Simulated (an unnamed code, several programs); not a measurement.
A 4-atom cell of LuCuS2 (P3m1) from a materials database, relaxed with PBE in the unnamed code (plane waves, PAW): it is trigonal, P3m1 (No. 156); a = 3.864 Å, c = 6.099 Å in the conventional setting, 19.72 Å³ an atom. Around Lu lie 6 S at 2.63–2.76 Å; around Cu lie 4 S at 2.30–2.36 Å; around S lie 1 Cu at 2.30 Å and 3 Lu at 2.63 Å; around S lie 3 Cu at 2.36 Å and 3 Lu at 2.76 Å. The cell was then scaled with its shape and fractional coordinates held, which makes it stiffer than a relaxed compression. (Simulation; spin polarisation is off.)

```tsv
V (Å³/atom)	E (meV/atom)
18.533	20.88
19.124	4.98
19.716	0.00
20.899	16.58
```

Question: Pass a cubic E = c₀ + c₁u + c₂u² + c₃u³, with u = V − 19.568 Å³, through these points.

Answer: c₀ = 0.30, c₁ = -4.090, c₂ = 13.946, c₃ = -1.2662 (meV and Å³).

Question: Where is the minimum, and what bulk modulus follows?

Answer: dE/du = 0 at u = +0.150, so V₀ = 19.72 Å³. B = V₀ d²E/dV² = 19.72 × (2c₂ + 6c₃u) = 19.72 × 26.754 = 528 meV/Å³, and 1 meV/Å³ is 0.16022 GPa: 85 GPa. A third-order Birch-Murnaghan fit to all five points gives 19.72 Å³ and 84 GPa.

Question: Predict the energy and the pressure at the withheld volume, 20.307 Å³.

Answer: With u = +0.739: E ≈ 4.38 meV and P = −dE/dV ≈ -2.31 GPa. The run gives 4.32 meV and, from its stress, -2.30 GPa.

Cost: 5 of the runs behind this (PBE single point; inputs of 4 atoms) took 3.6 to 4 s of wall time each (median 3.9 s), on 2 threads of Arm Neoverse V1. Launch command: `dft run input.yaml --threads 2 --pin off --max-ram 2764MiB --backend cpu --events-out ev --progress --plain --runs-dir out`. The hosts were shared, so the times are rough. The unnamed code was a development build.
